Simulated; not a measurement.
Crystal: Mg2Ge.

```xyz
3
Lattice="0.0000 3.1890 3.1890 3.1890 0.0000 3.1890 3.1890 3.1890 0.0000" Properties=species:S:1:pos:R:3 pbc="T T T"
Ge    0.0000    0.0000    0.0000
Mg    4.7835    4.7835    4.7835
Mg    1.5945    1.5945    1.5945
```

Program: an electronic-structure code. Alike in all runs: task band structure; potentials or basis built-in PAW; cell as given; smearing fermi-dirac 0.05 eV. Hardware: 2 threads of Arm Neoverse V1 (shared host).

**Question.** Order these runs on this cell by their wall time, lowest first.
A. level BLYP; spin off; k mesh 7 × 7 × 7; cutoff (eV) 420
B. level r2SCAN; spin SOC, no magnetisation; k mesh 5 × 5 × 5; cutoff (eV) 500
C. level r2SCAN; spin off; k mesh 7 × 7 × 7; cutoff (eV) 500

**Answer.** A (3.7 s), C (7.9 s), B (86 s).

Runs at the PBE level aren't shown here.
